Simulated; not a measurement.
Runs of the program on CdS. The structure is trigonal, space group P3m1 (No. 156). Conventional cell: a = 4.261 Å, b = 4.261 Å, c = 5.804 Å, α = 90.00°, β = 90.00°, γ = 120.00°. Around Cd (site symmetry 3m) lie 3 S at 2.46 Å. S (site symmetry 3m) is surrounded by 3 Cd at 2.46 Å. Measurements of this composition are mostly on another form, of space group No. 186.

```tsv
task	level	spin	cell	k mesh	cutoff (eV)	points for each segment of the path	gap on the mesh (eV)	pressure (GPa)	relaxed volume (Å³/atom)	largest force (eV/Å)
band structure	r2SCAN	SOC, no magnetisation	as given	5 × 5 × 4	500	14	1.90	-0.9	-	0.02
band structure	BLYP	off	as given	7 × 7 × 5	420	14	1.35	(c)	-	(b)
relaxation of cell and atoms	PBEsol+D3(BJ)	off	relaxed	7 × 7 × 5	420	-	none	0.0	19.62	-
band structure	r2SCAN	off	as given	7 × 7 × 5	500	14	1.91	-0.8	-	0.02
relaxation of cell and atoms	revPBE	off	relaxed	7 × 7 × 5	420	-	1.59	0.0	(a)	-
relaxation of cell and atoms	BLYP	off	relaxed	7 × 7 × 5	420	-	1.35	0.0	57.62	-
```

Alike in all rows: potentials or basis built-in PAW; smearing fermi-dirac 0.05 eV.

**Question.** Estimate the missing entries.

**Answer.** (a) 50.58; (b) 0.01; (c) 1.1.

Caveats: the PAW data sets come from PBE, with cores solved anew for the run's functional, which leaves a small shift of forces and pressure; the plane-wave basis is chosen anew once the cell has moved, so the energies of steps on either side of that aren't comparable (some runs); the volume moved by over 15 % (some runs); odd divisions of the mesh miss points on the zone boundary, where band edges often lie, so the gap on the mesh can be too wide (some runs); pairwise dispersion overbinds metals, which lowers pressure and volume (some runs).

A k mesh can miss the band edges, and rows without SOC leave out spin-orbit coupling on Cd.

A gap of «none» marks a metal or a gap under the smearing width.

Runs at the PBE level aren't shown here.

Wall-clock times with 2 atoms in the input: BLYP band structure, 7.4 s; r2SCAN band structure, 21 s; revPBE cell relaxation, 21 s; BLYP cell relaxation, 42 s; PBEsol+D3(BJ) cell relaxation, 62 s; r2SCAN band structure with spin-orbit coupling, 76 s. They ran on 2 threads of Arm Neoverse V2. Launch command: `dft run input.yaml --threads 2 --pin off --max-ram 5632MiB --backend cpu --events-out ev --progress --plain --runs-dir out`. The times give a sense of scale, and aren't a controlled comparison. The hosts were shared, so the times are rough. The program was a development build.
